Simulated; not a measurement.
**ZrSnTe**

Method: r²SCAN, scalar-relativistic; no spin polarisation; PAW, 500 eV, Γ-centred 8×8×4 mesh, 0.05 eV Gaussian smearing; PAW files: the program's generated set soft_2.

```
Sn Te Zr
1.0
     4.09289    0.00000    0.00000
     0.00000    4.09289    0.00000
     0.00000    0.00000    8.79528
Sn Te Zr
2 2 2
Direct
  0.00000 0.00000 0.00000
  0.50000 0.50000 0.00000
  0.50000 0.00000 0.61992
  0.00000 0.50000 0.38008
  0.50000 0.00000 0.26335
  0.00000 0.50000 0.73665
```

The chain of runs began from a structure of the Materials Project database, expanded in volume; all values here are this work's own. Such entries can be computed or ordered models and not known phases.

The run above is the reference. The same cell was run again with other input settings; several of them aren't fit for production, so the rows show the settings' effect and aren't properties of the material.

```tsv
keys changed	outcome	ΔE (meV/atom)	P (GPa)	gap on the mesh (eV)	cell moment (μB)	largest force component (eV/Å)	SCF iterations	rough core-seconds	new warnings
none (reference)	converged	0.0	0.0	metal	–	0.006	–	–	–
hamiltonian.pseudopotentials: {"kind": "paw", "source": "jth"}; magnetization: {"noncollinear": true, "spin_orbit": true}	refused	–	–	–	–	–	0	0.1	–
kpoints.mp_grid.grid: [8, 8, 4] → [6, 6, 3]	converged	-0.8	0.1	0.03	–	0.030	8	30	–
scf.initial_density.chi_scale: 0.1	converged	0.0	0.0	metal	–	0.006	9	80	–
basis.ecutrho_ratio: 4 → 9; scf.lower_state_search: "off"	converged	0.0	0.0	metal	–	0.006	8	80	–
```

These changes also left energy (to 0.1 meV/atom), pressure, gap, moment and forces as in the reference: scf.algorithm: "density_mixing" | scf.n_extra_bands: 4.

ΔE is the energy with the smearing extrapolated to zero. It is left out where the change alters the Hamiltonian or the spin treatment. The varied runs start from atomic densities (corrected by the program's trained start where that serves), with the default search for lower states unless a row changes it.

- Message for «hamiltonian.pseudopotentials: {"kind": "paw", "source": "jth"}; magnetization: {"noncollinear": true, "spin_orbit": true}»: inconsistent input (magnetization.spin_orbit, hamiltonian.pseudopotentials.kind): true requires a fully-relativistic hamiltonian.pseudopotentials.kind (nc_fr or paw_fr), or kind: all_electron without datasets and paw, which then solves Dirac's equation on LAPW.

Problem. What happens with these changes: kpoints.mp_grid.grid: [8, 8, 4] → [3, 3, 1]; scf.algorithm: "direct_min"?

Solution. outcome converged, ΔE (meV/atom) 56.9, P (GPa) 0.7, gap on the mesh (eV) 0.34, largest force component (eV/Å) 0.969, SCF iterations 6, rough core-seconds 25.

Problem. What happens with these changes: hamiltonian.xc: "r2scan" → "pbesol"; kpoints.mp_grid.shift: [0.5, 0.5, 0.5]; kpoints.mp_grid.grid: [8, 8, 4] → [5, 5, 3]?

Solution. outcome converged, P (GPa) -3.2, gap on the mesh (eV) 0.13, largest force component (eV/Å) 0.083, SCF iterations 6, rough core-seconds 12.

Changing scf.initial_density.chi_scale only steers the path to self-consistency, so the energy stays within 0.5 meV/atom.

Changing scf.algorithm only steers the path to self-consistency, so the energy stays within 0.5 meV/atom.

1 further run (cut off, refused for memory, with changed atoms or starts, or in doubt) is left out.

Of the reference: Scalar-relativistic only: spin–orbit splittings of the heavy atoms' levels are missing.

Hardware used for the timed runs behind this: 4 threads of Arm Neoverse V1. The hosts were shared with other jobs. The program was a development build.
